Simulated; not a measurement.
## InPt₃ (Pm-3m)

Method: DFT r2SCAN, scalar-relativistic, plane waves, PAW.

Plane waves to 500 eV, a k mesh through Γ of 10×10×10 on the computed 4-atom cell and Gaussian smearing (0.10 eV); no spin polarisation.

The structure is relaxed at this level of theory with its symmetry kept. Whether it is the stable form of this composition wasn't checked.

```
CELL_PARAMETERS angstrom
4.01424 0.00000 0.00000
0.00000 4.01424 0.00000
0.00000 0.00000 4.01424
ATOMIC_POSITIONS crystal
In 0.00000 0.00000 0.00000
Pt 0.50000 0.50000 0.00000
Pt 0.00000 0.50000 0.50000
Pt 0.50000 0.00000 0.50000
```

(1) Formation energy from the elements' standard states (uncorrected)?

(2) Density of states at the Fermi level?

(3) Löwdin character within 0.5 eV of the Fermi level?

(4) Bulk modulus?

(5) Its pressure derivative?

(6) Bader charges (e)?

Spin-orbit coupling is left out, which matters for the bands of heavy elements.

Results:

(1) -0.432 eV/atom.

(2) 3.30 states/eV per cell.

(3) Pt 5d 81 %, unprojected 4 %.

(4) 218 GPa.

(5) 5.4.

(6) In (1 in the cell) 1.15, Pt (3 in the cell) -0.38.

Cost: 11 of the runs behind this took 7.5 to 77 s of wall time each (median 19 s), on one thread of Arm Neoverse V1 or Intel Xeon Platinum 8375C (Ice Lake), where recorded. Some hosts were shared, so the times are rough. The program was a development build.
